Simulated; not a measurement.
**BaAu2 (P6/mmm) under several functionals**

Plane-wave DFT with scalar-relativistic PAW potentials. The same structure was relaxed (cell and atoms, symmetry kept) in separate runs at each level. No spin polarisation.

Task: How do the levels LDA, PBE, PBEsol, r2SCAN compare?

Result:
| level | cutoff (eV) | k mesh | V (Å³/atom) | a (Å) | c (Å) | B0 (GPa) |
| --- | --- | --- | --- | --- | --- | --- |
| LDA | 420 | 12×12×10 | 26.101 | 4.735 | 4.033 | – |
| PBEsol | 420 | 12×12×10 | 27.144 | 4.784 | 4.109 | 44 |
| r2SCAN | 500 | 12×12×10 | 28.388 | 4.838 | 4.202 | 45 |
| PBE | 420 | 12×12×10 | 29.115 | 4.880 | 4.236 | – |

The usual order of volumes, LDA < PBEsol < PBE, holds here (26.101, 27.144, 29.115 Å³/atom). As a rule LDA overbinds; PBEsol, built on the gradient expansion of slowly varying densities, lies between LDA and PBE; PBE's stronger gradient term for exchange weakens bonds. r2SCAN lies 2.5 % under PBE in volume. B0 goes from 44.4 to 45.2 GPa as the volume grows by 4.6 %; on one curve with B' = 2.7 the volume alone, B ∝ V^(−B'), would give 39.3 GPa, and the rest of the difference is the functional's own stiffness.

Spin–orbit coupling is left out, which can shift energies with elements as heavy as these.

Cost: 12 of the runs behind this (inputs of 3 atoms) took 47 s to 3.1 min of wall time each (median 84 s), on one thread of AMD EPYC 7B13 (Zen 3) or Arm Neoverse V2. For example: PBEsol fixed-volume relaxation (4 runs), 47 to 52 s each; r2SCAN cell relaxation, 3.1 min. This isn't a like-for-like benchmark. The hosts were shared with other jobs. The program was a development build.
